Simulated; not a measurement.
MgBr2 (started from an entry of an open crystallographic database), relaxed with r2SCAN+rVV10, was run in a PAW code under altered settings. All numbers are computed, without spin polarisation but where a row says otherwise.

```
CELL_PARAMETERS angstrom
3.82723 0.00000 0.00000
-1.91361 3.31448 0.00000
0.00000 0.00000 6.27047
ATOMIC_POSITIONS crystal
Mg 0.00000 0.00000 0.00000
Br 0.33333 0.66667 0.23920
Br 0.66667 0.33333 0.76080
```

The base run's other keys:
```yaml
kpoints:
  mp_grid: { grid: [6, 6, 2] }
hamiltonian:
  xc: hse06
scf:
  occupations: { method: fixed }
  n_extra_bands: 4
```

It takes 14 iterations with 1545 plane waves at 420 eV and 14 k points, and leaves a mean stress of +0.74 GPa. The gap over this mesh is 5.588 eV.

Outcomes, with energy and stress as changes against the base:

| setting | outcome | ΔF (meV/atom) | Δ mean stress (GPa) | gap on the mesh (eV) | iterations |
| --- | --- | --- | --- | --- | --- |
| hamiltonian.xc: pbe0 | converged | – | 0.0 | 6.297 | 13 |
| PBE hybrid, exx coeff 1.0, omega 0.3 1/Å | converged | – | -2.4 | 8.594 | 20 |
| PBE hybrid, exx coeff 0.4, omega 0.2078 1/Å | converged | – | -0.6 | 6.350 | 15 |
| PBE hybrid, exx coeff 0.35, omega 0.5 1/Å | converged | – | 0.0 | 5.290 | 16 |
| basis.ecutrho_ratio: 2 | converged, warned | +0.3 | 0.0 | 5.588 | 14 |
| scf.mixing.ndim: 2 | converged | 0.0 | 0.0 | 5.588 | 13 |

A dash marks a value that wasn't obtained or can't be compared. Stress is positive in compression. The base's mesh is coarse for a hybrid, so its own values aren't converged.

- hamiltonian.xc: pbe0. The mean stress moves by 0.0 GPa and the gap on the mesh by +0.709 eV (to 6.297). It's another functional on the same cell, so totals aren't comparable.
- PBE hybrid, exx coeff 1.0, omega 0.3 1/Å. That is 100 % exact exchange, screened with ω = 0.3 1/Å, against HSE06's 25 % screened at 0.208 1/Å. The mean stress moves by -2.4 GPa and the gap on the mesh by +3.006 eV (to 8.594). Totals of different functionals aren't comparable.
- PBE hybrid, exx coeff 0.4, omega 0.2078 1/Å. That is 40 % exact exchange, screened with ω = 0.2078 1/Å, against HSE06's 25 % screened at 0.208 1/Å. The mean stress moves by -0.6 GPa and the gap on the mesh by +0.762 eV (to 6.350). Totals of different functionals aren't comparable.
- PBE hybrid, exx coeff 0.35, omega 0.5 1/Å. That is 35 % exact exchange, screened with ω = 0.5 1/Å, against HSE06's 25 % screened at 0.208 1/Å. The mean stress moves by 0.0 GPa and the gap on the mesh by -0.297 eV (to 5.290). Totals of different functionals aren't comparable.
- basis.ecutrho_ratio: 2. Energy, stress and gap stay within 1 meV an atom, 0.1 GPa and 0.005 eV of the base. The result hardly depends on this setting here. Warned: cutoff below recommended.

Within 1 meV an atom, 0.1 GPa and 0.005 eV of the base stay: basis.ecutrho_ratio: 2; scf.mixing.ndim: 2.

The runs are scalar-relativistic, without spin-orbit coupling.

The program warns that its thresholds are loose for a hybrid's stress.

The meshes of the hybrids are coarse, so their gaps aren't converged to the digits shown.

Timing: 7 timed runs behind this (inputs of 3 atoms) took 7.4 to 11 s of wall time each (median 7.7 s), on 4 threads (processor not recorded). Among them: HSE06 single point, 7.7 s. Launch command: `dft run input.yaml --threads 4 --pin off --max-ram 3686MiB --backend cpu --events-out ev --progress --plain --runs-dir out`. The program was a development build.
